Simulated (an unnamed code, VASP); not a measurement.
## Two plane-wave programs on TaS

File INCAR:

```
SYSTEM = TaS
PREC     = Accurate       ! precision mode
ENCUT    = 520            ! plane-wave cutoff, eV
EDIFF    = 1E-7           ! SCF threshold, eV
ISMEAR   = -1             ! smearing method
SIGMA    = 0.05           ! smearing width, eV
LREAL    = .False.        ! projectors in reciprocal space
LASPH    = .True.         ! aspherical terms in the spheres
NELM     = 60             ! most SCF steps
ALGO     = Normal         ! electronic algorithm
ISIF     = 2              ! what is computed and relaxed
LWAVE    = .False.        ! write WAVECAR
LCHARG   = .False.        ! write CHGCAR
GGA      = PE             ! functional
NBANDS   = 16             ! bands
```

KPOINTS

```
regular mesh
0
Gamma
  9 9 8
  0 0 0
```

Contents of POSCAR:

```
TaS
1.0
    3.3240644800      0.0000000000      0.0000000000
   -1.6620322400      2.8787242836      0.0000000000
    0.0000000000      0.0000000000      3.3765634372
Ta S
1 1
Direct
    0.6666666667      0.3333333333      0.0000000000
    0.0000000000      0.0000000000      0.5000000000
```

Contents of input.yaml:

```yaml
crystal:
  lattice:
    - [3.32406448, 0.0, 0.0]
    - [-1.66203224, 2.8787242836, 0.0]
    - [0.0, 0.0, 3.3765634372]
  atoms:
    - { symbol: Ta, position: [0.6666666667, 0.3333333333, 0.0] }
    - { symbol: S, position: [0.0, 0.0, 0.5] }
hamiltonian:
  xc: pbe
  pseudopotentials: { kind: paw }
kpoints:
  mp_grid: { grid: [9, 9, 8] }
scf:
  occupations: { method: fermi_dirac, width: 0.05 }
output:
  forces: true
  stress: true
  eigenvalues: true
```

Change from the starting cell: volume scaled by 1.04.

Alike in both runs: task single point; functional PBE; k mesh 9 × 9 × 8; occupations fermi-dirac, width 0.05 eV; no spin polarisation.

```csv
,VASP,unnamed code
version,VASP 6.6.1,unnamed code
potentials or method,"VASP PAW PBE potentials, release 64 (Ta_pv, S)",unnamed-code PAW
plane-wave cutoff (eV),520,420
valence electrons in the cell,17,19
```

VASP gave:

| Quantity | Value |
| --- | --- |
| gap on the k mesh at the Fermi level (eV) | none |
| pressure (GPa) | -7.2 |
| largest component of the traceless stress (GPa) | 0.09 |

**Question.** Which values does the unnamed code return?

**Answer.** gap on the k mesh at the Fermi level (eV): none; pressure (GPa): -7.4; largest component of the traceless stress (GPa): 0.17.

A gap of «none» marks a metal or a gap that the smearing closes. The two sets of potentials don't hold the same shells in valence.

Spin-orbit coupling is left out, which matters for the levels of Ta.

How long it took:

|  | VASP | unnamed code |
| --- | --- | --- |
| wall time | not given | 1.5 s |
| run on | 1 core | 2 threads |
| processor | AMD EPYC 7R13 (Zen 3) | Arm Neoverse V1 |
| launch command | `mpirun -np 1 vasp_std > vasp.out` | `dft run input.yaml --threads 2 --pin off --max-ram 5120MiB --backend cpu --events-out ev --progress --plain --runs-dir out` |

Each run was timed once on a host shared with other jobs, which can slow it. A time includes anything else that the run computed. The unnamed code was a development build.
